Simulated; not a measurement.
# ZrS2: energy and pressure over a range of volumes

One table from this session's results is given with a row withheld; the runs are named, their logs left out.

Method: DFT PBEsol, scalar-relativistic.

## The starting structure

The structure is trigonal, space group P-3m1 (No. 164). Conventional cell: a = 3.630 Å, b = 3.630 Å, c = 5.850 Å, α = 90.00°, β = 90.00°, γ = 120.00°. Around Zr (site symmetry -3m) lie 6 S at 2.55 Å. S (site symmetry 3m) is surrounded by 3 Zr at 2.55 Å.

Coordinates:

```
CELL_PARAMETERS angstrom
3.63000 0.00000 0.00000
-1.81500 3.14367 0.00000
0.00000 0.00000 5.85000
ATOMIC_POSITIONS crystal
Zr 0.00000 0.00000 0.00000
S 0.33333 0.66667 0.24920
S 0.66667 0.33333 0.75080
```

Atoms are numbered in the order of the input: Zr1, S2, S3.

The first run:

Contents of input.yaml:

```yaml
crystal:
  lattice:
    - [3.5809389855, 0.0, 0.0]
    - [-1.7904694928, 3.1011841308, 0.0]
    - [0.0, 0.0, 5.7709362539]
  atoms:
    - { symbol: Zr, position: [0.0, 0.0, 0.0] }
    - { symbol: S, position: [0.3333333333, 0.6666666667, 0.2492] }
    - { symbol: S, position: [0.6666666667, 0.3333333333, 0.7508] }
kpoints:
  mp_grid: { grid: [8, 8, 4] }
  band_path:
    path:
      - [0.0, 0.0, 0.0]
      - [0.5, 0.0, 0.0]
      - [0.3333333333, 0.3333333333, 0.0]
      - [0.0, 0.0, 0.0]
      - [0.0, 0.0, 0.5]
      - [0.5, 0.0, 0.5]
      - [0.3333333333, 0.3333333333, 0.5]
      - [0.0, 0.0, 0.5]
      - [0.5, 0.0, 0.5]
    npoints: 5
scf:
  occupations: { method: fermi_dirac, width: 0.02 }
hamiltonian:
  xc: pbesol
  pseudopotentials: { kind: all_electron, lapw: { basis_error: 0.001 } }
output:
  forces: true
  stress: true
  eigenvalues: true
```

Run with:

```
$ dft run input.yaml --threads 1 --pin off --max-ram 4096MiB --backend cpu --events-out ev --progress --plain --runs-dir out
```

Steps of the session up to this table: Volume × 0.96, LAPW; Volume × 0.96, PAW; Volume × 0.96, crystal datasets; Volume × 0.99, LAPW; Volume × 0.99, PAW; Volume × 0.99, crystal datasets; Volume × 1.02, LAPW; Volume × 1.02, PAW; Volume × 1.02, crystal datasets; Volume × 1.06, LAPW; Volume × 1.06, PAW; Volume × 1.06, crystal datasets.

One of the session's tables, all rows but one given; the rest of the session is left out.

| method | volume (Å³/atom) | gap on the k mesh (eV) | largest force (eV/Å) |
| --- | --- | --- | --- |
| LAPW | 21.362 | 0.69 | 0.430 |
| LAPW | 22.030 | 0.73 | 0.044 |
| LAPW | 22.698 | 0.75 | 0.302 |
| LAPW | 23.588 | 0.78 | 0.709 |
| PAW | 21.362 | ? | ? |
| PAW | 22.030 | 0.72 | 0.042 |
| PAW | 22.698 | 0.75 | 0.304 |
| PAW | 23.588 | 0.78 | 0.711 |
| crystal datasets | 21.362 | 0.69 | 0.430 |
| crystal datasets | 22.030 | 0.73 | 0.044 |
| crystal datasets | 22.698 | 0.75 | 0.302 |
| crystal datasets | 23.588 | 0.78 | 0.709 |

Q: Estimate the row for PAW, 21.362 from the others.

The run gave: gap on the k mesh (eV): 0.69; largest force (eV/Å): 0.429.

Caveats from the session: Warnings in the runs' records: gradients without spin orbit, crystal datasets made.

Cost: 12 timed runs behind this (inputs of 3 atoms) took 3.9 to 22 s of wall time each (median 7.5 s), on one thread of Arm Neoverse V1. The hosts were shared with other jobs. The program was a development build.
